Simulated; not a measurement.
The following input was run with an electronic-structure code.

```yaml
crystal:
  lattice:
    - [3.0410225593, 1.7557351932, 4.0127986579]
    - [-3.0410225593, 1.7557351932, 4.0127986579]
    - [0.0, -3.5114703864, 4.0127986579]
  atoms:
    - { symbol: B, position: [0.1836065939, 0.7180263613, 0.1836065939] }
    - { symbol: B, position: [0.1836065939, 0.1836065939, 0.7180263613] }
    - { symbol: B, position: [0.7180263613, 0.1836065939, 0.1836065939] }
    - { symbol: B, position: [0.2819736387, 0.8163934061, 0.8163934061] }
    - { symbol: B, position: [0.8163934061, 0.2819736387, 0.8163934061] }
    - { symbol: B, position: [0.8163934061, 0.8163934061, 0.2819736387] }
    - { symbol: B, position: [0.0126505467, 0.3260987312, 0.0126505467] }
    - { symbol: B, position: [0.0126505467, 0.0126505467, 0.3260987312] }
    - { symbol: B, position: [0.3260987312, 0.0126505467, 0.0126505467] }
    - { symbol: B, position: [0.6739012688, 0.9873494533, 0.9873494533] }
    - { symbol: B, position: [0.9873494533, 0.6739012688, 0.9873494533] }
    - { symbol: B, position: [0.9873494533, 0.9873494533, 0.6739012688] }
    - { symbol: P, position: [0.4050791465, 0.4050791465, 0.4050791465] }
    - { symbol: P, position: [0.5949208535, 0.5949208535, 0.5949208535] }
basis:
  ecutwfc: 420
kpoints:
  mp_grid: { grid: [6, 6, 6] }
hamiltonian:
  xc: pbesol
scf:
  occupations: { method: gaussian, width: 0.02 }
output:
  forces: true
  stress: true
  eigenvalues: true
relax:
  adjacent_minimum: "off"
  f_tol: 0.01
  max_steps: 30
  cell: { stress_tol: 0.1, fix: [volume] }
```

Command:
```bash
dft run input.yaml --threads 4 --pin off --max-ram 10240MiB --backend cpu --events-out ev --progress --plain --runs-dir out
```

Method: DFT PBEsol, scalar-relativistic, plane waves, PAW.

From the run's log, abridged:

```
Pseudopotentials: kind: paw
Pseudopotential: B, paw, valence charge 3, recommended cutoff 420 eV (normal)
Pseudopotential: P, paw, valence charge 5, recommended cutoff 420 eV (normal)
Functional definition: PBEsol
Crystal: 14 atoms, lattice volume = 128.552 Å³
Basis set: ecut = 420 eV, 2509 PW (Γ), exchange–correlation on 72×72×72 points (8 copies of the dense FFT grid, shifted against one another)
Bands: 37, of which v1, the nominal top of the filled ones, is band 23 counted from 1 (22 counted from 0)
Symmetry: 12 space group operations
Space group: R-3m (ITA 166), of the structure as read, at distance tolerance 5.0e-5 Å
k-points: 32 of 216
Initial density: superposition of atomic densities (neutral atoms: chi_scale 0, normalization atom), corrected by the library's trained network
Initial wavefunctions: pseudopotential atomic-orbital guess
Functional: x = pbesol(κ = 0.804, μ = 0.12345679), c = pbesol(β = 0.046)
SCF iter   1: F=—  HF=-3315.930446 eV  |F-HF|=—  |Δ(HF+E_count)|=         —  Δρ=5.30e-3  dr2=7.42e-2  ethr=1.77e-3  ⟨swp⟩=6.4  Hψ=6202  notcnv=0  defer=42
SCF iter   2: F=—  HF=-3315.912132 eV  |F-HF|=—  |Δ(HF+E_count)|=   1.83e-2  Δρ=2.75e-3  dr2=1.61e-2  ethr=1.61e-4  ⟨swp⟩=2.0  Hψ=1652  notcnv=0  defer=225
SCF iter   3: F=—  HF=-3315.907481 eV  |F-HF|=—  |Δ(HF+E_count)|=   4.65e-3  Δρ=5.47e-4  dr2=3.96e-4  ethr=3.49e-5  ⟨swp⟩=3.1  Hψ=1790  notcnv=0  defer=227
SCF iter   4: F=—  HF=-3315.907445 eV  |F-HF|=—  |Δ(HF+E_count)|=   3.58e-5  Δρ=1.20e-4  dr2=2.60e-5  ethr=8.60e-7  ⟨swp⟩=2.1  Hψ=1520  notcnv=0  defer=227
SCF iter   5: F=—  HF=-3315.907426 eV  |F-HF|=—  |Δ(HF+E_count)|=   1.90e-5  Δρ=3.60e-5  dr2=1.32e-6  ethr=5.65e-8  ⟨swp⟩=2.1  Hψ=1675  notcnv=0  defer=227
SCF iter   6: F=-3315.907427 eV  HF=-3315.907427 eV  |F-HF|=2.96e-8  |Δ(HF+E_count)|=   9.23e-7  Δρ=7.04e-6  dr2=6.45e-8  ethr=2.17e-10  ⟨swp⟩=11.5  Hψ=6375  notcnv=0
SCF 1 converged in 6 iterations: F = -3315.907427 eV  dr2 = 6.45e-8
relax step   1: F+E_penalty+E_count = -3315.90742704 eV  Δ(F+E_penalty+E_count) = +0.000e0 eV  max|allowed force component| = 1.248e-1 eV/Å  Δτ_max = 0.0000 Å  P = -10.962 GPa  Ω = 128.552 Å³  fix = [volume]  reactions: volume -10.962 GPa (6 SCF iters, dr2 threshold 1.00e-7 eV, accepted)
Basis set: ecut = 420 eV, 2515 PW (Γ), exchange–correlation on 72×72×72 points (8 copies of the dense FFT grid, shifted against one another)
Initial density: handed on by an earlier stage of this run
Initial wavefunctions: those handed on with the density
SCF iter   1: F=—  HF=-3315.910059 eV  |F-HF|=—  |Δ(HF+E_count)|=         —  Δρ=6.12e-4  dr2=8.72e-4  ethr=1.91e-6  ⟨swp⟩=4.4  Hψ=4783  notcnv=0  defer=1
SCF iter   2: F=—  HF=-3315.909816 eV  |F-HF|=—  |Δ(HF+E_count)|=   2.44e-4  Δρ=2.49e-4  dr2=1.07e-4  ethr=1.90e-6  ⟨swp⟩=2.8  Hψ=1778  notcnv=0
SCF iter   3: F=—  HF=-3315.909788 eV  |F-HF|=—  |Δ(HF+E_count)|=   2.76e-5  Δρ=5.20e-5  dr2=2.03e-6  ethr=2.32e-7  ⟨swp⟩=2.0  Hψ=1628  notcnv=0
SCF iter   4: F=-3315.909788 eV  HF=-3315.909788 eV  |F-HF|=1.28e-9  |Δ(HF+E_count)|=   2.96e-8  Δρ=5.96e-6  dr2=3.88e-8  ethr=2.12e-9  ⟨swp⟩=8.3  Hψ=6351  notcnv=0
SCF 2 converged in 4 iterations: F = -3315.909788 eV  dr2 = 3.88e-8
relax step   2: F+E_penalty+E_count = -3315.90978801 eV  Δ(F+E_penalty+E_count) = -2.361e-3 eV  max|allowed force component| = 5.727e-2 eV/Å  Δτ_max = 0.0037 Å  P = -10.784 GPa  Ω = 128.552 Å³  energy of the carried Pulay correction = +6.272e-17 eV  fix = [volume]  reactions: volume -10.784 GPa (4 SCF iters, dr2 threshold 9.73e-7 eV, accepted)
SCF iter   1: F=—  HF=-3315.910498 eV  |F-HF|=—  |Δ(HF+E_count)|=         —  Δρ=3.45e-4  dr2=2.51e-4  ethr=5.13e-7  ⟨swp⟩=2.7  Hψ=4220  notcnv=0
SCF iter   2: F=—  HF=-3315.910414 eV  |F-HF|=—  |Δ(HF+E_count)|=   8.38e-5  Δρ=1.62e-4  dr2=4.21e-5  ethr=5.13e-7  ⟨swp⟩=2.2  Hψ=1619  notcnv=0
SCF iter   3: F=—  HF=-3315.910401 eV  |F-HF|=—  |Δ(HF+E_count)|=   1.35e-5  Δρ=2.04e-5  dr2=3.98e-7  ethr=9.15e-8  ⟨swp⟩=2.2  Hψ=1681  notcnv=0
SCF iter   4: F=-3315.910401 eV  HF=-3315.910401 eV  |F-HF|=3.13e-9  |Δ(HF+E_count)|=   6.49e-8  Δρ=3.71e-6  dr2=1.89e-8  ethr=6.24e-10  ⟨swp⟩=8.4  Hψ=6112  notcnv=0
SCF 3 converged in 4 iterations: F = -3315.910401 eV  dr2 = 1.89e-8
relax step   3: F+E_penalty+E_count = -3315.91040066 eV  Δ(F+E_penalty+E_count) = -6.126e-4 eV  max|allowed force component| = 1.464e-2 eV/Å  Δτ_max = 0.0013 Å  P = -10.718 GPa  Ω = 128.552 Å³  energy of the carried Pulay correction = -9.408e-17 eV  fix = [volume]  reactions: volume -10.718 GPa (4 SCF iters, dr2 threshold 2.87e-7 eV, accepted)
SCF iter   1: F=—  HF=-3315.910489 eV  |F-HF|=—  |Δ(HF+E_count)|=         —  Δρ=1.77e-4  dr2=5.66e-5  ethr=1.11e-7  ⟨swp⟩=2.0  Hψ=4453  notcnv=0
SCF iter   2: F=—  HF=-3315.910456 eV  |F-HF|=—  |Δ(HF+E_count)|=   3.30e-5  Δρ=8.51e-5  dr2=1.08e-5  ethr=1.11e-7  ⟨swp⟩=2.0  Hψ=1656  notcnv=0
SCF iter   3: F=—  HF=-3315.910453 eV  |F-HF|=—  |Δ(HF+E_count)|=   3.68e-6  Δρ=7.49e-6  dr2=6.09e-8  ethr=2.35e-8  ⟨swp⟩=2.2  Hψ=1730  notcnv=0
SCF iter   4: F=-3315.910453 eV  HF=-3315.910453 eV  |F-HF|=5.08e-10  |Δ(HF+E_count)|=   1.17e-8  Δρ=1.11e-6  dr2=2.17e-9  ethr=1.15e-10  ⟨swp⟩=8.2  Hψ=5667  notcnv=0
SCF 4 converged in 4 iterations: F = -3315.910453 eV  dr2 = 2.17e-9
relax step   4: F+E_penalty+E_count = -3315.91045266 eV  Δ(F+E_penalty+E_count) = -5.200e-5 eV  max|allowed force component| = 8.476e-3 eV/Å  Δτ_max = 0.0008 Å  P = -10.699 GPa  Ω = 128.552 Å³  energy of the carried Pulay correction = -3.136e-17 eV  fix = [volume]  reactions: volume -10.699 GPa (4 SCF iters, dr2 threshold 5.28e-8 eV, accepted)
Initial wavefunctions: pseudopotential atomic-orbital guess (no wavefunctions were taken with the density)
SCF iter   1: F=—  HF=-3315.910512 eV  |F-HF|=—  |Δ(HF+E_count)|=         —  Δρ=4.43e-6  dr2=4.77e-9  ethr=3.13e-7  ⟨swp⟩=3.5  Hψ=9707  notcnv=0
SCF iter   2: F=—  HF=-3315.910494 eV  |F-HF|=—  |Δ(HF+E_count)|=   1.85e-5  Δρ=2.32e-6  dr2=1.35e-9  ethr=1.04e-11  ⟨swp⟩=3.1  Hψ=2650  notcnv=0
SCF iter   3: F=-3315.910494 eV  HF=-3315.910494 eV  |F-HF|=1.22e-10  |Δ(HF+E_count)|=   5.06e-9  Δρ=4.41e-7  dr2=1.23e-10  ethr=1.22e-12  ⟨swp⟩=5.8  Hψ=4550  notcnv=0
SCF 5 converged in 3 iterations: F = -3315.910494 eV  dr2 = 1.23e-10
SCF converged after 3 iterations
Free energy (F): -3315.910494 eV
Harris-Foulkes:  -3315.910494 eV  (|F-HF|=1.22e-10)
Internal energy: -3315.910494 eV  (E = F + TS)
E sigma→0 (E₀):  -3315.910494 eV
Fermi energy:    8.252755 eV
--- Per-component energies (eV) ---
  E_band       = 78.608155
  E_kinetic    = 726.563809
  E_local      = -558.964316  (includes V_loc(G=0)·N_el)
  E_nonlocal   = 201.849222
  E_hartree    = 167.849082
  E_xc         = -506.429654
  E_vxc        = -579.340515  (∫ρ·V_xc dr)
  E_paw        = -2013.444176  (= ΣΔE_a)
  E_vpaw       = -47.198287  (= ΣTr[D̂ρ^β])
  E_aug_tail   = -0.000034  (compensation charges beyond the density's cutoff)
  E_ewald      = -1333.603150
  E_core_change = 0.268723  (= ΣΔE_core)
  E_smearing   =  0.000000  (= −TS)
--- Forces (eV/Å), atoms counted from 1 ---
  atom   1  B      0.00657242    -0.00379459     0.00232052
  atom   2  B      0.00000000     0.00758918     0.00232052
  atom   3  B     -0.00657242    -0.00379459     0.00232052
  atom   4  B      0.00657242     0.00379459    -0.00232052
  atom   5  B     -0.00657242     0.00379459    -0.00232052
  atom   6  B      0.00000000    -0.00758918    -0.00232052
  atom   7  B      0.00251395    -0.00145143    -0.00353725
  atom   8  B      0.00000000     0.00290286    -0.00353725
  atom   9  B     -0.00251395    -0.00145143    -0.00353725
  atom  10  B      0.00251395     0.00145143     0.00353725
  atom  11  B     -0.00251395     0.00145143     0.00353725
  atom  12  B      0.00000000    -0.00290286     0.00353725
  atom  13  P      0.00000000     0.00000000    -0.00846469
  atom  14  P      0.00000000     0.00000000     0.00846469
--- Stress (GPa, compression-positive) ---
      -10.711546       0.000000       0.000000
        0.000000     -10.711546       0.000000
        0.000000       0.000000     -10.671981
  P = ⅓ Tr σ = -10.6984 GPa (-106.984 kbar)
--- Band table (eV; the first three rows and the last of 32) ---
  k-point 0: bands = ["-7.4232", "-4.4065", "-2.8317", "-2.8317", "-2.6835", "-1.5374", "-0.1672", "-0.1672", "0.8630", "0.8630", "1.4725", "2.1718", "2.3763", "2.3763", "3.5991", "4.9088", "4.9088", "5.0024", "5.7063", "6.6233", "6.6233", "7.0434", "7.0434", "11.3216", "11.4338", "11.4338", "11.4439", "12.3810", "12.3810", "14.1875", "14.3679", "14.4108", "15.2367", "15.2367", "15.4087", "15.4087", "15.6263"]
  k-point 1: bands = ["-7.3176", "-4.7408", "-2.8370", "-2.7981", "-2.5827", "-1.7985", "-0.0440", "0.1310", "0.5682", "1.1719", "1.5719", "1.6800", "2.8668", "3.2334", "3.9180", "4.1686", "4.4839", "5.0698", "6.0084", "6.2375", "6.4637", "6.6677", "7.0584", "10.8612", "11.3933", "11.7919", "11.8081", "12.4958", "12.5630", "13.6525", "13.7771", "14.2659", "14.8909", "15.1225", "15.3460", "15.5621", "15.7445"]
  k-point 2: bands = ["-7.0345", "-5.3744", "-2.8780", "-2.8431", "-2.2493", "-2.1597", "-0.0722", "0.1863", "0.5703", "1.3855", "2.0883", "2.4994", "2.9154", "3.3208", "4.0260", "4.4889", "4.7519", "5.0541", "5.3713", "5.3953", "5.9510", "6.3009", "7.0549", "10.0297", "11.3222", "11.3632", "11.8243", "12.9048", "13.2382", "13.3352", "13.9405", "14.1792", "14.6068", "14.9550", "15.3864", "15.7824", "15.9130"]
  k-point 31: bands = ["-6.7253", "-5.0180", "-3.0899", "-3.0899", "-3.0341", "-2.9859", "-0.6596", "-0.6596", "1.8516", "1.8516", "2.2237", "3.2332", "4.0609", "4.0609", "4.3678", "4.3678", "4.9622", "5.5117", "5.9801", "5.9801", "6.2620", "6.2620", "7.0462", "9.7997", "10.5171", "10.8116", "11.5810", "11.5810", "12.2051", "12.2051", "13.0999", "13.0999", "13.6285", "13.6293", "13.9087", "13.9087", "15.8781"]
--- Relaxed structure (4 steps of the walk, 4 accepted, 1 SCFs on fresh bases) ---
  F+E_penalty+E_count = -3315.91049400 eV   max|allowed force component| = 8.465e-3 eV/Å   (the final SCF, on the basis selected at the relaxed cell)
  cell:  # Å, volume = 128.5515 Å³
    - [3.03900147, 1.75456831, 4.01813785]
    - [-3.03900147, 1.75456831, 4.01813785]
    - [0.0, -3.50913663, 4.01813785]
  atoms:
    - { symbol: B, position: [0.18330878, 0.71865035, 0.18330878] }
    - { symbol: B, position: [0.18330878, 0.18330878, 0.71865035] }
    - { symbol: B, position: [0.71865035, 0.18330878, 0.18330878] }
    - { symbol: B, position: [0.28134964, 0.81669121, 0.81669121] }
    - { symbol: B, position: [0.81669121, 0.28134964, 0.81669121] }
    - { symbol: B, position: [0.81669121, 0.81669121, 0.28134964] }
    - { symbol: B, position: [0.01212552, 0.32596322, 0.01212552] }
    - { symbol: B, position: [0.01212552, 0.01212552, 0.32596322] }
    - { symbol: B, position: [0.32596322, 0.01212552, 0.01212552] }
    - { symbol: B, position: [0.67403677, 0.98787447, 0.98787447] }
    - { symbol: B, position: [0.98787447, 0.67403677, 0.98787447] }
    - { symbol: B, position: [0.98787447, 0.98787447, 0.67403677] }
    - { symbol: P, position: [0.40510040, 0.40510040, 0.40510040] }
    - { symbol: P, position: [0.59489959, 0.59489959, 0.59489959] }
```

The relaxation met its thresholds.

It took 12 s on 4 threads of Oxide Virtual Turin-like Processor (Zen 5) (shared host), peak memory 0.57 GiB.